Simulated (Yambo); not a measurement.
## ZrS: optical spectrum by the Bethe-Salpeter equation with PBE

Crystal: ZrS.

```xyz
2
Lattice="0.0000 2.6250 2.6250 2.6250 0.0000 2.6250 2.6250 2.6250 0.0000" Properties=species:S:1:pos:R:3 pbc="T T T"
Zr    0.0000    0.0000    0.0000
S     2.6250    2.6250    2.6250
```

```
Program                                     : Yambo 5.3.0
Task                                        : optical spectrum by the Bethe-Salpeter equation
Functional                                  : PBE
Potentials or basis                         : PseudoDojo 0.4.1 SR PBE standard
Cutoff                                      : 898 eV
Density cutoff                              : 3592 eV
k mesh                                      : 4 × 4 × 4
Occupations                                 : fermi-dirac, width 0.05 eV
Spin                                        : no spin polarisation
k mesh of the self-consistent run           : 10 × 10 × 10
Random integration of the Coulomb term      : yes
Direction of the field or of q to 0         : x
Broadening                                  : 0.1 eV
Kernel                                      : screened exchange
Terms kept                                  : resonant and antiresonant, uncoupled
Solver                                      : diagonalisation
Correction of the levels                    : none
Top of the energy range                     : 20 eV
Energy points                               : 200
Bands of the transition space (first, last) : [7, 15]
Bands in the response                       : 34
Cutoff of the response matrix               : 5 Ry
Cutoff of exchange and Vxc                  : 20 Ry
```

```yaml
Band_gap_on_the_k_mesh_mean-field_level: none (metal or under the smearing width)
```

Dielectric function (along the field direction of the input):
| energy (eV) | real part | imaginary part |
| --- | --- | --- |
| 0.30 | -6.08 | 22.97 |
| 0.80 | 3.84 | 0.97 |
| 1.31 | 7.37 | 3.93 |
| 1.81 | 5.67 | 0.75 |
| 2.31 | 7.77 | 10.79 |
| 2.81 | 2.96 | 0.75 |
| 3.32 | 4.35 | 0.80 |
| 3.82 | 6.96 | 1.08 |
| 4.32 | 1.04 | 5.51 |
| 4.82 | 6.38 | 3.87 |
| 5.33 | 4.63 | 4.51 |
| 5.83 | 10.25 | 6.41 |
| 6.33 | 2.30 | 2.49 |
| 6.83 | 0.51 | 4.42 |
| 7.34 | 3.23 | 4.48 |
| 7.84 | -5.04 | 14.65 |
| 8.34 | -6.10 | 5.55 |
| 8.84 | -2.26 | 1.72 |
| 9.35 | -4.16 | 1.69 |
| 9.85 | 0.15 | 2.33 |
| 10.35 | -3.71 | 2.10 |
| 10.85 | -2.29 | 1.35 |
| 11.36 | -1.16 | 0.23 |
| 11.86 | -1.04 | 0.52 |
| 12.36 | -1.14 | 0.65 |
| 12.86 | 0.03 | 0.68 |
| 13.37 | -0.62 | 0.34 |
| 13.87 | -0.37 | 0.23 |
| 14.37 | -0.39 | 0.06 |
| 14.87 | -0.18 | 0.03 |
| 15.38 | -0.04 | 0.02 |
| 15.88 | 0.06 | 0.02 |
| 16.38 | 0.14 | 0.02 |
| 16.88 | 0.22 | 0.01 |
| 17.39 | 0.28 | 0.01 |
| 17.89 | 0.33 | 0.01 |
| 18.39 | 0.38 | 0.01 |
| 18.89 | 0.42 | 0.01 |
| 19.40 | 0.46 | 0.01 |
| 20.00 | 0.50 | 0.01 |

Wall time 64 s on 1 thread of Arm Neoverse V2 (shared host).

Caveat: the k mesh is coarse (spacing up to 0.52 Å⁻¹), so the values aren't converged; the intraband (Drude) term of the metal is left out; the ground state has no gap, which makes the many-body step unreliable; the transitions start from uncorrected Kohn-Sham levels, so peaks lie too low; exciton energies and binding change strongly with the k mesh and aren't converged on this one; spectra need much finer meshes, so this one isn't converged.
